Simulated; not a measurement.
Input and command of a plane-wave DFT calculation:

```yaml
crystal:
  lattice:
    - [3.205, -3.205, 0.0]
    - [3.205, 0.0, -3.205]
    - [6.9441666667, 6.41, 5.8758333333]
  atoms:
    - { symbol: Cd, position: [0.6666666667, 0.6458277778, 0.1250333333] }
    - { symbol: Cd, position: [0.0, -0.13195, 0.7917] }
    - { symbol: Cd, position: [0.3333333333, 0.2569388889, 0.4583666667] }
    - { symbol: Te, position: [0.6666666667, 0.5208277778, 0.8750333333] }
    - { symbol: Te, position: [1.0, 0.9097166667, 0.5417] }
    - { symbol: Te, position: [0.3333333333, 0.2986055556, 0.2083666667] }
basis:
  ecutwfc: 500
kpoints:
  mp_grid: { grid: [7, 7, 3] }
hamiltonian:
  xc: r2scan
scf:
  occupations: { method: gaussian, width: 0.05 }
output:
  forces: true
  stress: true
  eigenvalues: true
```

```bash
dft run input.yaml --threads 2 --pin off --max-ram 5120MiB --backend cpu --events-out ev --progress --plain --runs-dir out
```

Processor: Intel(R) Xeon(R) 6975P-C (Granite Rapids), 2 threads, on a host shared with other jobs.

Q: Estimate time, memory and problem size.

A: About 31 s on 2 threads of Intel(R) Xeon(R) 6975P-C (Granite Rapids), with other jobs on the host, peak memory 1.4 GiB. It solves 65 bands at 74 k points (the mesh reduced by symmetry) with about 5019 plane waves, in 7 SCF iterations.
